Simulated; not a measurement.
# TiRh: the effect of functional

The system is TiRh.

```
Rh Ti
1.0
     3.17630    0.00000    0.00000
     0.00000    3.17630    0.00000
     0.00000    0.00000    3.17630
Rh Ti
1 1
Direct
  0.00000 0.00000 0.00000
  0.50000 0.50000 0.50000
```

The cell comes from a database or a generator and needn't be the stable form of this composition.

The cell isn't the ideal one: volume scaled by 1.06.

Alike in all runs:

```yaml
Program: an electronic-structure code
Task: single point
Potentials_or_basis: built-in PAW
k_mesh: 9 × 9 × 9
Occupations: fermi-dirac, width 0.05 eV
Spin: no spin polarisation
```

Task: One run gave: pressure -21.3 GPa. Which functional did it use?
A. r2SCAN
B. LDA
C. PBEsol

Result: B.

```tsv
functional	cutoff	pressure (GPa)
LDA	420 eV (not typed: the program's choice for these potentials)	-21.3
PBEsol	420 eV (not typed: the program's choice for these potentials)	-16.7
r2SCAN	500 eV (not typed: the program's choice for these potentials)	-13.8
```

Caveats: the PAW data sets come from PBE, with cores solved anew for the run's functional, which leaves a small shift of forces and pressure.

Runs at the PBE level aren't shown here.

Wall times with 2 atoms in the input: PBEsol single point, 2 s; LDA single point, 2.2 s; r2SCAN single point, 5.5 s. They ran on 2 threads of Intel Xeon at 2.5 GHz (Skylake/Cascade Lake). Each time covers all that its run computed. The hosts were shared with other jobs. The program was a development build.
